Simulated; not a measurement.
**YOF (R-3m), random displacements**

All numbers below come from DFT PBE, scalar-relativistic, plane waves, PAW. Cutoff 420 eV, Γ-centred 6×6×8 k-points, Gaussian smearing of 0.05 eV. No spin polarisation. Energies are free energies at this smearing, counted from the undisturbed cell; pressure is positive in compression.

The undisturbed cell (relaxed at this level; it needn't be the usual structure):

```
CELL_PARAMETERS angstrom
3.29839 -1.90978 -0.25425
3.29839 1.90978 -0.25425
-1.70861 0.00000 6.51969
ATOMIC_POSITIONS crystal
Y 0.75921 0.75921 0.77754
Y 0.24079 0.24079 0.22246
O 0.12181 0.12181 0.86542
O 0.87819 0.87819 0.13458
F 0.37007 0.37007 0.61021
F 0.62993 0.62993 0.38979
```

The atoms are displaced (Å, in the unstrained cell):

```
atom ux uy uz
  Y1  -0.142  -0.040  -0.120
  Y2  -0.267   0.463   0.289
  O3   0.047  -0.169  -0.056
  O4  -0.220  -0.473  -0.488
  F5   0.438   0.062   0.291
  F6   0.143   0.157   0.084
```

Strain (Voigt, engineering shear): (-0.0326, -0.0168, -0.0173, -0.0440, 0.0084, 0.0574).

**Question.** What are the energy change, the stress and the forces?

**Answer.** ΔE = 1482.4 meV/atom; stress (xx, yy, zz, yz, xz, xy; compression positive) (62.55, 44.32, 37.37, 12.72, 9.74, -8.75) GPa; gap on the mesh 1.11 eV.
```csv
atom,Fx (eV/Å),Fy,Fz
Y1,13.14,-0.96,3.25
Y2,1.74,-6.46,-6.87
O3,-0.64,2.39,0.39
O4,1.98,1.20,8.62
F5,-14.37,-1.27,-6.74
F6,-1.86,5.11,1.36
```

Cost: 1 run of about 0.23 core-minutes, on Intel Xeon 6975P-C (Granite Rapids) (shared hosts).